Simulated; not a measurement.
# Cd on a Sb site + Sb on a Cd site in EuCd2Sb2, calculated

Level of theory: PBE, collinear spin, scalar-relativistic; plane waves to 420 eV (PAW set soft_2), k-mesh 3×3×3.

The relaxed host crystal (no gap at this level of theory):

```xyz
5
Lattice="4.7847 0.0000 0.0000 -2.3923 4.1436 0.0000 0.0000 0.0000 7.6496" Properties=species:S:1:pos:R:3 pbc="T T T"
Cd    2.3923    1.3812    2.7865
Cd    0.0000    2.7624    4.8631
Eu    0.0000    0.0000    0.0000
Sb    2.3923    1.3812    5.7963
Sb    0.0000    2.7624    1.8533
```

Supercell of 20 atoms, rows of the matrix [[0,0,-1],[2,2,0],[0,-2,0]] times the cell vectors; Cd on a Sb site at (0.667, 0.333, 0.758); Sb on a Cd site at (0.667, 1.333, 0.364) in fractions of the cell above. Atoms are relaxed at the host's cell, from a start shaken by 0.03 Å near the defect.

Problem. How does the lattice relax around the defect?

Solution. Distances from the Cd atom (Å), by shell of the perfect crystal:

```csv
shell,perfect crystal,"relaxed, charge 0"
3 Cd,2.92,2.83 (2.82 to 2.84)
1 Cd,3.01,2.98
3 Eu,3.33,3.24
```

```tsv
charge	moment of the cell (μB)	gap of the cell on the mesh (eV)
0	27.86	0.00
```

At charge 0 the unpaired electrons sit on atoms with moments (μB): 4 Eu of 6.79 to 6.83.

No formation energy is given, since most atoms moved, so the host may distort by itself.

Relaxed cell at charge 0:

```
EuCd2Sb2 Cd_Sb+Sb_Cd charge 0
1.0
     0.0000    0.0000   -7.6496
     4.7847    8.2873    0.0000
     4.7847   -8.2873    0.0000
Cd Sb Eu
8 8 4
Direct
  0.5869 0.3403 0.6696
  0.6392 0.8387 0.6835
  0.6391 0.8389 0.1567
  0.3567 0.1780 0.3592
  0.3553 0.1780 0.8210
  0.3612 0.6638 0.3326
  0.3493 0.6460 0.8240
  0.1973 0.3354 0.6686
  0.6711 0.3134 0.1574
  0.2519 0.3262 0.1642
  0.2551 0.8351 0.6720
  0.2550 0.8356 0.1652
  0.7758 0.1656 0.3528
  0.7733 0.1660 0.8136
  0.7514 0.6789 0.3401
  0.7701 0.6578 0.8296
  0.0192 0.9822 0.4923
  0.0070 0.9970 0.9990
  0.0023 0.5072 0.4929
  0.0025 0.5066 0.0157
```

Caveats: 4f shell without a U, which puts 4f levels too near the Fermi level; open f or d shells may hold a state above the lowest; most atoms moved far, the host may distort by itself; small supercell, so energies and levels can be off by tenths of an eV; one random start near the defect, so other minima are possible.

All listed neighbour shells draw in around the misplaced Cd, the three Eu and the three nearer Cd clearly, the single Cd at 3.01 Å only slightly. Two cations in contact would be expected to repel each other, so the contraction suggests that this Cd is not a plain Cd²⁺ ion but keeps 5s charge and shares it with its Cd neighbours in metal-metal bonds. The smaller size of Cd compared with an anionic Sb probably helps to bring the Eu atoms closer.

The Eu moments are those of divalent Eu with a half-filled 4f shell, so the exchange of sites leaves the Eu valence intact. Their parallel alignment differs from the antiferromagnetic stacking of ferromagnetic layers known for this compound, most likely because the cell holds only one Eu layer along the stacking axis and cannot host that order. Since the swap preserves composition and electron count, and the host is already gapless here, the missing gap is no evidence of doping by the antisite pair.

Wall-clock times, where recorded: PBE cell relaxation (5 atoms), 42 s; PBE single point (20 atoms), 47 s; PBE relaxation (20 atoms), 16 min. They ran on 8 threads of Arm Neoverse V2. Launch command: `dft run input.yaml --threads 8 --pin off --max-ram 14336MiB --backend cpu --events-out ev --progress --plain --runs-dir out`. The times give a sense of scale, and aren't a controlled comparison. The machines were shared with other jobs. The program was a development build.
